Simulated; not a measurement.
# Ge: the effect of functional

Crystal: Ge.

```
Ge
1.0
     1.48805   -2.59469    0.00000
     1.48805    2.59469    0.00000
     0.00000    0.00000    4.72760
Ge
2
Direct
  0.33345 0.66655 0.25000
  0.66655 0.33345 0.75000
```

This isn't the form of Ge at room conditions, which is diamond.

Alike in all runs:

| Property | Result |
| --- | --- |
| Program | unnamed code |
| Task | band structure |
| Potentials or basis | all-electron LAPW, scalar-relativistic |
| Basis error allowed | 0.001 eV/atom |
| k mesh | 10 × 10 × 6 |
| Occupations | fermi-dirac, width 0.05 eV |
| Spin | no spin polarisation |

| functional | cutoff | pressure (GPa) |
| --- | --- | --- |
| PBEsol | 199 eV (chosen from the basis error) | 0.5 |
| LDA | 200 eV (chosen from the basis error) | -1.2 |
| r2SCAN | 199 eV (chosen from the basis error) | ? |

Task: What does the run with functional r2SCAN give?

Result: Pressure 2.1 GPa.

Wall time of the runs with 2 atoms in the input: PBEsol band structure, 21 s; LDA band structure, 21 s; r2SCAN band structure, 24 s. They ran on one thread of Intel Xeon Platinum 8488C (Sapphire Rapids). This isn't a like-for-like benchmark. The hosts were shared, and the program was a development build.
